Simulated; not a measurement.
## NbS₂Cl₂: relaxation

The command:

```bash
dft run input.yaml --threads 2 --pin off --max-ram 3584MiB --backend cpu --events-out ev --progress --plain --runs-dir out
```

The input file (plane waves):

```yaml
crystal:
  lattice:
    - [-0.38161339, 5.60235352, 3.15349034]
    - [5.97188804, 0.0, 3.15349034]
    - [6.35350143, 5.60235352, 0.0]
  atoms:
    - { symbol: S, position: [0.856, 0.182, 0.144] }
    - { symbol: S, position: [0.144, 0.818, 0.856] }
    - { symbol: Cl, position: [0.431, 0.249, 0.985] }
    - { symbol: Cl, position: [0.985, 0.335, 0.431] }
    - { symbol: Cl, position: [0.569, 0.751, 0.015] }
    - { symbol: Cl, position: [0.015, 0.665, 0.569] }
    - { symbol: Nb, position: [0.13, 0.87, 0.13] }
    - { symbol: Nb, position: [0.87, 0.13, 0.87] }
    - { symbol: S, position: [0.657, 0.803, 0.343] }
    - { symbol: S, position: [0.343, 0.197, 0.657] }
  symmetry: { tolerance: 0.0003 }
kpoints:
  mp_grid: { grid: [4, 4, 4], shift: [0, 0, 0] }
magnetization:
  spin_polarized: false
scf:
  occupations: { method: fermi_dirac }
  lower_state_search: "off"
hamiltonian:
  pseudopotentials: { kind: paw }
  xc: r2scan
basis:
  ecutwfc: 500
  fft_grid_basis: typed
relax:
  max_steps: 80
  f_tol: 0.03
output:
  forces: true
  stress: true
  eigenvalues: true
  bader: true
  populations: true
  elf: true
  write_potential: true
  volumetric_format: npy
  dos:
    e_range: [-12, 8]
    de: 0.05
    projected: { site_lists: { Cl: [Cl], Nb: [Nb], S: [S] } }
checkpoint:
  read: saved_state
```

Origin of the cell: a database entry, scaled a little.

The smearing width isn't typed, so it takes its default of 0.1 eV.

The saved state is a converged single point of the same cell.

Steps:

```
step  ΔF (meV/atom)  max force component (eV/Å)  SCF iterations  step was
   1            0.0                       0.709               6  accepted
   2           26.0                       1.138               7  rejected
   3           -9.2                       0.094               8  accepted
   4           -9.5                       0.039               6  accepted
   5           -9.6                       0.015               6  accepted
```

Before:

Space group C2/m (No. 12); the run's cell has a = 6.440 Å, b = 6.753 Å, c = 8.471 Å, α = 48.45°, β = 57.93°, γ = 79.85°. Shortest distances: S–S 2.04 Å, Nb–S 2.51 Å, Cl–Nb 2.62 Å, Nb–Nb 2.91 Å, Cl–Cl 3.20 Å, Cl–S 3.20 Å.

The relaxed structure.

Space group C2/m (No. 12); the run's cell has a = 6.440 Å, b = 6.753 Å, c = 8.471 Å, α = 48.45°, β = 57.93°, γ = 79.85°. Shortest distances: S–S 2.01 Å, Nb–S 2.48 Å, Cl–Nb 2.58 Å, Nb–Nb 2.89 Å, Cl–Cl 3.10 Å, Cl–S 3.21 Å.

```xyz
10
Lattice="-0.3816 5.6024 3.1535 5.9719 0.0000 3.1535 6.3535 5.6024 0.0000" Properties=species:S:1:pos:R:3 pbc="T T T"
S     1.6468    5.6024    3.2309
S    10.2970    5.6024    3.0760
Cl    7.5388    7.9318    2.1190
Cl    4.4050    7.9318    4.1880
Cl    4.4050    3.2729    4.1880
Cl    7.5388    3.2729    2.1190
Nb    5.9719    1.4438    3.1535
Nb    5.9719    9.7610    3.1535
S     6.6784    5.6024    4.6068
S     5.2654    5.6024    1.7002
```

| Quantity | Value |
| --- | --- |
| Free energy lowered by | 9.6 meV/atom |
| Final pressure | -0.15 GPa |
| Relaxation steps listed | 5 |
| Formation energy (elements under the same functional, gases as molecules, uncorrected) | -1.237 eV/atom |
| Gap on the mesh | 1.64 eV |

Caveats: the SCF threshold is looser than advised for a stress; the relaxation held the start's symmetry, so the end may be a saddle point.

Time: 3.2 min on 2 threads of Arm Neoverse V1, on a shared host, peak memory 1.4 GiB, from a saved density.
